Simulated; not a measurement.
# Several inputs for TiH2SO6

Cell: an entry of the Crystallography Open Database (COD; perhaps a calculated or model structure), its atoms then relaxed with PBE in this cell.

Space group P2_12_12_1 (No. 19); a = 5.1330, b = 8.6140, c = 9.8180 Å.

```
site  Wyckoff  site symmetry       x       y       z
  Ti       4a              1  0.2404  0.7106  0.3787
  H5       4a              1  0.8928  0.9262  0.0318
  H9       4a              1  0.5777  0.9232  0.0473
   S       4a              1  0.7659  0.5863  0.1741
 O17       4a              1  0.9597  0.7359  0.4777
 O21       4a              1  0.7204  0.6127  0.0279
 O25       4a              1  0.2532  0.9156  0.2915
 O29       4a              1  0.5735  0.6677  0.2601
 O33       4a              1  0.0359  0.6379  0.2081
 O37       4a              1  0.7395  0.9748  0.0761
```

One atom of each set is listed.

Reference run. The numbers come from a DFT calculation (PBE, plane waves and PAW, scalar-relativistic, 420 eV cutoff, Γ-centred 5×3×3 k-points, Fermi–Dirac smearing 0.02 eV).

It gives V_zz (10²¹ V/m²) O37 -14.49 (η 0.64), Ti 3.98 (η 0.72), H9 3.55 (η 0.11), among others. Each of these runs changes the input as listed (caps on SCF iterations aside):

A. basis.ecutwfc: not typed → 400 eV; scf.algorithm: not typed → direct_min; scf.mixing.algorithm: not typed → anderson; scf.mixing.beta: not typed → 0.7; scf.mixing.ndim: not typed → 2
B. kpoints.mp_grid.grid: [5, 3, 3] → [5, 2, 4]

Question: How does each run end, and how far do the gradients move?

Answer: 

```tsv
run	O37 V_zz (η)	Ti V_zz (η)	H9 V_zz (η)	largest change of a gradient tensor, all atoms	note
A	-14.46 (0.64)	3.98 (0.72)	3.56 (0.11)	0.03	converged; cutoff below the recommended one
B	-14.49 (0.64)	3.98 (0.72)	3.55 (0.11)	0.00	converged; mesh coarser than the reference's
```

Run A moves them most, on O25 (V_zz from 13.94 to 13.92).

In run A the shift comes from basis.ecutwfc: the other keys steer the path to self-consistency or leave the density as it is.

On the reference run: The lattice is static: at room temperature water may turn and average the couplings of its hydrogen. The entry's hydrogen positions were far off; the other atoms hardly move on relaxation.

Timing: 3 timed runs behind this (inputs of 40 atoms) took 1.9 to 11 min of wall time each, on one thread of Intel Xeon Platinum 8488C (Sapphire Rapids). Launch command: `dft run input.yaml --threads 1 --pin off --max-ram 3072MiB --backend cpu --events-out ev --progress --plain --runs-dir out`. The hosts were shared, so the times are rough. The program was a development build.
